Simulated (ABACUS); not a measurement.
CdTe:

```xyz
2
Lattice="0.0000 3.2050 3.2050 3.2050 0.0000 3.2050 3.2050 3.2050 0.0000" Properties=species:S:1:pos:R:3 pbc="T T T"
Te    4.8075    4.8075    4.8075
Cd    0.0000    0.0000    0.0000
```

| Property | Result |
| --- | --- |
| Program | ABACUS 3.10.1 |
| Task | relaxation of cell and atoms |
| Functional | OLYP |
| Potentials or basis | unnamed-code NC PBE |
| Cutoff | 1129 eV |
| Density cutoff | 4517 eV |
| Basis | plane waves |
| k mesh | 6 × 6 × 6 |
| Occupations | fermi-dirac, width 0.05 eV |
| Spin | no spin polarisation |

At the start: pressure 6.0 GPa; volume 32.92 Å³/atom.

How do energy, volume and symmetry change on relaxing?

Over 3 steps the energy falls by 86.5 meV/atom and the volume is 38.15 Å³/atom (+15.9 %); space group F-43m (No. 216, to 0.05 Å).

The path:
| step | energy change (eV) | largest force (eV/Å) | pressure (GPa) | volume (Å³) |
| --- | --- | --- | --- | --- |
| 1 | 0.0000 | 0.0000 | 6.00 | 65.84 |
| 2 | -0.1667 | 0.0000 | -0.85 | 78.80 |
| 3 | -0.1729 | 0.0000 | 0.08 | 76.31 |

Final structure:
```
Te Cd
1.0
     0.00000    3.36651    3.36651
     3.36651    0.00000    3.36651
     3.36651    3.36651    0.00000
Te Cd
1 1
Cartesian
  5.0498 5.0498 5.0498
  0.0000 0.0000 0.0000
```

Caveat: the volume moved by over 15 %; the potentials were made for another functional, which shifts forces and pressure; the volume moved by +16 % from the deposited cell, more than functionals usually miss.

Cost: the OLYP cell relaxation behind this (2 atoms in its input) took 15 s (wall time) on 4 MPI ranks of AMD EPYC 9R45 (Zen 5). Command: `OMP_NUM_THREADS=1 mpirun -np 4 abacus > log`. The host was shared with other jobs.
